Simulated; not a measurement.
Input and command of a calculation (plane waves; scalar-relativistic PAW potentials unless the input names others):

```yaml
crystal:
  lattice:
    - [-1.5843517763, 2.2801639708, 3.5558517487]
    - [1.5843517763, -2.2801639708, 3.5558517487]
    - [1.5843517763, 2.2801639708, -3.5558517487]
  atoms:
    - { symbol: Co, position: [0.0, 0.0, 0.0] }
    - { symbol: B, position: [0.7043678866, 0.5, 0.2043678866] }
    - { symbol: B, position: [0.2956321134, 0.5, 0.7956321134] }
    - { symbol: Mo, position: [0.700335387, 0.200335387, 0.5] }
    - { symbol: Mo, position: [0.299664613, 0.799664613, 0.5] }
basis:
  ecutwfc: 420
kpoints:
  mp_grid: { grid: [14, 14, 14] }
hamiltonian:
  xc: pbe
scf:
  max_iter: 75
output:
  forces: true
  eigenvalues: true
  stress: true
```

```bash
dft run input.yaml --threads 2 --pin off --max-ram 5120MiB --backend cpu --events-out ev --progress --plain --runs-dir out
```

Task: Will this input run?

Result: The program refuses it, because of no occupation method (scf.occupations: {"method": "gaussian", "width": 0.1} → not typed). With the sound run's settings it is accepted.

Abridged log:
```
Error: YAML parse error: `scf.occupations.method` is required: fixed only where the cell keeps a band gap throughout the run, explicit beside scf.occupations.values (under evaluate: without them), else a smearing such as fermi_dirac (scf.occupations.width is optional; its entry in the input reference gives the default)
```